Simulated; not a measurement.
SrMn2P2:

```
CELL_PARAMETERS angstrom
3.85173 0.00000 0.00000
-1.92586 3.33569 0.00000
0.00000 0.00000 7.12575
ATOMIC_POSITIONS crystal
Sr 0.00000 0.00000 0.00000
Mn 0.33333 0.66667 0.61223
Mn 0.66667 0.33333 0.38777
P 0.33333 0.66667 0.29406
P 0.66667 0.33333 0.70594
```

The cell is a database's computed one.

| Quantity | Value |
| --- | --- |
| Program | unnamed code |
| Task | relaxation of cell and atoms |
| Functional | revPBE |
| Dispersion | D3(BJ) |
| Potentials or basis | built-in PAW |
| Cutoff | 420 eV (not typed: the program's choice for these potentials) |
| k mesh | 8 × 8 × 4 |
| Occupations | fermi-dirac, width 0.05 eV |
| Spin | collinear spin, ferromagnetic start |
| Starting moments | [0.0, 4.0, 4.0, 0.0, 0.0] μB |

At the start: volume 18.31 Å³/atom.

Problem. How do energy, volume and symmetry change on relaxing?

Solution. It ends after 5 steps and the volume is 17.30 Å³/atom (-5.5 %); space group P-3m1 (No. 164, to 0.05 Å); moment 3.86 μB per cell.

Step by step:
| step | energy change (eV) | largest force (eV/Å) | volume (Å³) |
| --- | --- | --- | --- |
| 1 | 0.0000 | 0.0468 | 91.55 |
| 2 | -0.0509 | 0.3355 | 86.83 |
| 3 | -0.0733 | 0.0226 | 86.56 |
| 4 | -0.0734 | 0.0035 | 86.50 |
| 5 | -0.0726 | 0.0038 | 86.50 |

Final structure:
```
Sr Mn P
1.0
     3.76822    0.00000    0.00000
    -1.88411    3.26337    0.00000
     0.00000    0.00000    7.03430
Sr Mn P
1 2 2
Direct
  0.00000 0.00000 0.00000
  0.33333 0.66667 0.61130
  0.66667 0.33333 0.38870
  0.33333 0.66667 0.29164
  0.66667 0.33333 0.70836
```

Caveat: the plane-wave basis is chosen anew once the cell has moved, so the energies of steps on either side of that aren't comparable; only a ferromagnetic start was run, and an antiferromagnetic order may lie lower in energy; pairwise dispersion overbinds metals, which lowers pressure and volume; the PAW data sets come from PBE, with cores solved anew for the run's functional, which leaves a small shift of forces and pressure.

Timing: the revPBE+D3(BJ) cell relaxation behind this (5 atoms in its input) took 38 s (wall time) on 2 threads of Intel Xeon Platinum 8375C (Ice Lake), with a peak memory of 0.59 GiB. The command was `dft run input.yaml --threads 2 --pin off --max-ram 5632MiB --backend cpu --events-out ev --progress --plain --runs-dir out`. The host was shared with other jobs. The program was a development build.
